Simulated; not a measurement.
Space group Pm-3m (No. 221). a = 3.389 Å, b = 3.389 Å, c = 3.389 Å, α = 90.00°, β = 90.00°, γ = 90.00°
```csv
atom,site,symmetry,x,y,z
Cd,1b,m-3m,0.5000,0.5000,0.5000
Au,1a,m-3m,0.0000,0.0000,0.0000
```

Equation of state of this CdAu structure (not necessarily the ground state), with shape and atoms relaxed at each volume where symmetry leaves them free. It has no gap at any of these volumes. Method: DFT PBE, scalar-relativistic, plane waves, PAW.

Plane waves to 420 eV, a k mesh through Γ of 12×12×12 on the computed 2-atom cell and Gaussian smearing (0.10 eV); no spin polarisation.

```
V (Å³/atom) E − E(largest V) (meV/atom) P (GPa)
     17.120                        60.47    16.85
     17.704                         9.66    11.27
     18.287                       -22.71     6.70
     18.871                       -40.05     2.98
     19.455                       -45.18    -0.05
     20.038                       -40.36    -2.52
     20.622                       -27.42    -4.54
     21.400                         0.00    -6.65
```

Question: Fit a third-order Birch–Murnaghan equation to E(V).

Answer: V0 = 19.44 Å³/atom, B0 = 91 GPa, B0' = 5.8.

Spin-orbit coupling is left out, which matters for the bands of heavy elements.

Wall times with 2 atoms in the input, where recorded: PBE single point (7 runs), 3.6 to 5.3 s each; PBE cell relaxation, 25 s. They ran on one thread of Arm Neoverse V1. The times give a sense of scale, and aren't a controlled comparison. The hosts were shared with other jobs. The program was a development build.
